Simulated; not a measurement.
Runs of the program on NaMgF3. Symmetry: Pm-3m, No. 221, cubic system. The conventional cell has a = 3.951 Å, b = 3.951 Å, c = 3.951 Å, α = 90.00°, β = 90.00°, γ = 90.00°. Mg (site symmetry m-3m) has 6 F at 1.98 Å as nearest neighbours. Na (site symmetry m-3m) has 12 F at 2.79 Å as nearest neighbours. Around F (site symmetry 4/mmm) lie 2 Mg at 1.98 Å. The cell comes from a database or a generator and needn't be the stable form of this composition.

| task | level | cell | cutoff (eV) | points for each segment of the path | gap on the mesh (eV) | pressure (GPa) | relaxed volume (Å³/atom) |
| --- | --- | --- | --- | --- | --- | --- | --- |
| band structure | LDA | as given | 420 | 14 | 5.67 | -6.5 | - |
| band structure | PBEsol | as given | 420 | 14 | (c) | -2.3 | - |
| relaxation of cell and atoms | LDA | relaxed | 420 | - | (b) | 0.0 | 11.24 |
| relaxation of cell and atoms | PBEsol | relaxed | 420 | - | 6.03 | 0.0 | 11.93 |
| band structure | r2SCAN | as given | 500 | 14 | (a) | -3.5 | - |

Alike in all rows: potentials or basis built-in PAW; no spin polarisation; k mesh 7 × 7 × 7; smearing fermi-dirac 0.05 eV.

Estimate the missing entries.

(a) 6.86; (b) 6.10; (c) 5.88.

Caveats: the PAW data sets come from PBE, with cores solved anew for the run's functional, which leaves a small shift of forces and pressure; odd divisions of the mesh miss points on the zone boundary, where band edges often lie, so the gap on the mesh can be too wide (some runs); the plane-wave basis is chosen anew once the cell has moved, so the energies of steps on either side of that aren't comparable (some runs).

A k mesh can miss the band edges.

Runs at the PBE level aren't shown here.

Wall-clock times with 5 atoms in the input: PBEsol band structure, 4 s; LDA band structure, 5.2 s; PBEsol cell relaxation, 6 s; LDA cell relaxation, 7.1 s; r2SCAN band structure, 8.9 s. They ran on 2 threads of AMD EPYC 7R43 (Zen 3). Launch command: `dft run input.yaml --threads 2 --pin off --max-ram 5632MiB --backend cpu --events-out ev --progress --plain --runs-dir out`. This isn't a like-for-like benchmark. The hosts were shared, and the program was a development build.
